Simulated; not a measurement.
## Convergence test, HC

All numbers below come from an electronic-structure code, DFT PBEsol, scalar-relativistic, plane waves, PAW.

```
CELL_PARAMETERS angstrom
2.52817 0.00000 0.00000
-1.26408 2.18946 0.00000
0.00000 0.00000 4.87345
ATOMIC_POSITIONS crystal
H 0.33333 0.66667 0.77383
H 0.66667 0.33333 0.22617
C 0.33333 0.66667 0.54708
C 0.66667 0.33333 0.45292
```

The Γ-centred k-mesh is 12×12×6 and the occupation rule is Gaussian smearing, 0.02 eV. The spin treatment is unpolarised. The valence charge of the PAW sets is H 1, C 4.

The atoms are held and the plane-wave cutoff is swept. Energies are extrapolated to zero smearing and count from the reference run, 500 eV. The cell isn't necessarily relaxed at this level. Pressure is positive in compression and holds a correction for the finite cutoff (Pulay stress).

(1) One run gave ΔE = 74.7 meV/atom and P = 1.30 GPa. Which plane-wave cutoff did it use, of 250, 300, 350, 420?

## Answers

(1) 300 eV. All runs:

| cutoff (eV) | ΔE (meV/atom) | P (GPa) | largest change of a force component (eV/Å) | gap on mesh (eV) | plane waves at Γ |
| --- | --- | --- | --- | --- | --- |
| 250 | 270 | 5.79 | 0.256 | 3.268 | 247 |
| 300 | 74.7 | 1.30 | 0.139 | 3.270 | 325 |
| 350 | 19.9 | 0.43 | 0.059 | 3.260 | 399 |
| 420 | 2.36 | 0.45 | 0.009 | 3.255 | 527 |
| 500 | 0.00 | 0.45 | 0.000 | 3.255 | 671 |

Time and hardware: 5 timed runs behind this (PBEsol single point; inputs of 4 atoms) took 0.51 to 0.96 s of wall time each (median 0.65 s), on 2 threads (processor not recorded). The program was a development build.
